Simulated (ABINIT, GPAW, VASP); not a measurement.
**KRuN: programs and potentials compared**

```
CELL_PARAMETERS angstrom
2.84110 -1.64553 0.00000
2.84110 1.64553 0.00000
-1.89152 0.00000 5.60289
ATOMIC_POSITIONS crystal
Ru 0.41738 0.42029 0.54131
K 0.91660 0.93386 0.06447
N 0.74233 0.73638 0.47814
```

The cell comes from a database or a generator and needn't be the stable form of this composition.

Atoms were shifted at random by some hundredths of an Å from the given cell, which wasn't relaxed again for these runs.

Alike in all runs: task single point; functional PBE; k mesh 9 × 9 × 5; occupations fermi-dirac, width 0.05 eV; no spin polarisation; no spin-orbit coupling. Pressure is positive in compression and, in plane waves, holds the error of the finite cutoff.

```json
{"program and potentials": "GPAW, GPAW PAW data sets (gpaw-data 1.2.1)", "plane-wave cutoff (eV)": "800", "notes": "10 valence electrons an atom on average", "pressure (GPa)": "0.49", "largest force (eV/Å)": "1.038"}
{"program and potentials": "ABINIT, JTH PAW PBE v2.0", "plane-wave cutoff (eV)": "707", "notes": "10 valence electrons an atom on average", "pressure (GPa)": "0.71", "largest force (eV/Å)": "1.018"}
{"program and potentials": "VASP, PBE PAW files K_sv, N, Ru_pv, 520 eV", "plane-wave cutoff (eV)": "520", "notes": "9.33 valence electrons an atom on average", "pressure (GPa)": "1.01", "largest force (eV/Å)": "1.043"}
```

Force on atom 1 (Ru), eV/Å:

| program and potentials | x | y | z |
| --- | --- | --- | --- |
| GPAW, GPAW PAW data sets (gpaw-data 1.2.1) | 0.617 | -0.242 | 0.799 |
| ABINIT, JTH PAW PBE v2.0 | 0.626 | -0.249 | 0.763 |
| VASP, PBE PAW files K_sv, N, Ru_pv, 520 eV | 0.634 | -0.250 | 0.790 |

The pressure spans 0.49 (GPAW, GPAW PAW data sets (gpaw-data 1.2.1)) to 1.01 GPa (VASP, PBE PAW files K_sv, N, Ru_pv, 520 eV).

The functional is the same throughout but for its coding, so the spread measures potentials, basis and numerics; runs on potential files found faulty are left out.

Wall-clock times with 3 atoms in the input: PBE single point in GPAW, 3.2 min on one thread of Intel Xeon Platinum 8581C (Emerald Rapids). The hosts were shared with other jobs, which can slow a run.
